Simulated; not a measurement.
## CdAg: strain energy, fitted

CdAg, Pm-3m, a = 3.388 Å. The structure is a COD entry; whether it is the stable form wasn't checked. The program: PBE, PAW, 420 eV, Γ-centred 12×12×12 mesh on 2 atoms, Gaussian smearing 0.10 eV; no spin polarisation. Series: equal strain along all axes, cell held, atoms fixed by symmetry; x is the strain in per cent. y is the free energy over the unstrained cell, V0 = 19.443 Å³/atom.

| x (%) | y (meV/atom) |
| --- | --- |
| -6.0 | 195.08 |
| -4.0 | 78.35 |
| -2.0 | 17.65 |
| 0.0 | 0.00 |
| 2.0 | 14.94 |
| 4.0 | 54.19 |
| 6.0 | ? |

Fit y = c2 x² + c3 x³ to the other rows, turn c2 into a modulus, and predict the missing energy.

Least squares on the rows shown. y = 4.1777 x² − 0.20408 x³. In eV per unit strain² c2 is 41.78; the stiffness is B for this strain (E = 9/2 B V0 ε², shape held): 2 × 41.78 × 160.2 / (9 × 19.443) = 76 GPa. At x = 6.0 the fit asked for gives 106.32 meV/atom. The run gave 111.22 meV/atom, so the fit is 4.90 meV/atom too low, 2.5 % of the span of the series, against an rms of 0.83 meV/atom on the fitted rows. The row lies outside the fitted range. With a term in x⁴ added, a fit to the same known rows predicts 113.56 meV/atom, a smaller miss on the other side.

Time and hardware: 7 of the runs behind this (PBE single point; inputs of 2 atoms) took 2.1 to 3.6 s of wall time each (median 2.5 s), on one thread (processor not recorded). The program was a development build.
